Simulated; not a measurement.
## TlF: levels with and without spin–orbit coupling

```yaml
crystal:
  lattice:
    - [0.00000, 2.74750, 3.04000]
    - [2.59000, 0.00000, 3.04000]
    - [2.59000, 2.74750, 0.00000]
  atoms:
    - { symbol: Tl, position: [0.00000, 0.00000, 0.00000] }
    - { symbol: F, position: [0.50000, 0.50000, 0.50000] }
```

Atom numbers follow the list: Tl1, F2.

The cell comes from COD entry 1010462, which wasn't checked; take it as a given geometry. It is an old determination, and later ones may differ.

All numbers are computed: DFT, PBE, all-electron LAPW, scalar-relativistic; DFT, PBE, all-electron LAPW, Dirac equation with spin-orbit coupling.

The runs use a Γ-centred 9×9×9 k mesh, Fermi–Dirac smearing of 0.01 eV, basis error target 1 meV/atom, no spin polarisation.

Levels between -8 and 5 eV, each run counted from its own valence-band top. Scalar levels are listed once for both spins; with the coupling every spinor state is counted. Levels near the edges of the range can cross them.

Q: At B0 (0.827, 0.500, 0.327) the scalar-relativistic levels are -3.95, -3.73, -3.10, -1.15, 4.50, 4.98. What are they with spin–orbit coupling?

A: -3.90 (×2), -3.71 (×2), -3.07 (×2), -1.09 (×2), 4.05 (×2).

Q: At C0 (0.500, 0.209, 0.709) the scalar-relativistic levels are -4.37, -3.45, -3.06, -0.59, 4.25, 4.56. What are they with spin–orbit coupling?

A: -4.31 (×2), -3.43 (×2), -3.03 (×2), -0.54 (×2), 3.79 (×2), 4.77 (×2).

Q: Without the coupling the gap is 1.93 eV, direct, on the line C0 (0.5, 0.209, 0.709)–A0 (0.5, 0.791, 0.291). And with it?

A: 1.99 eV, direct, on the line C0 (0.5, 0.209, 0.709)–A0 (0.5, 0.791, 0.291).

Of two timed runs behind this (inputs of 2 atoms), the shorter took 46 s of wall time and the longer 4.6 min, on one thread (processor not recorded). The program was a development build.
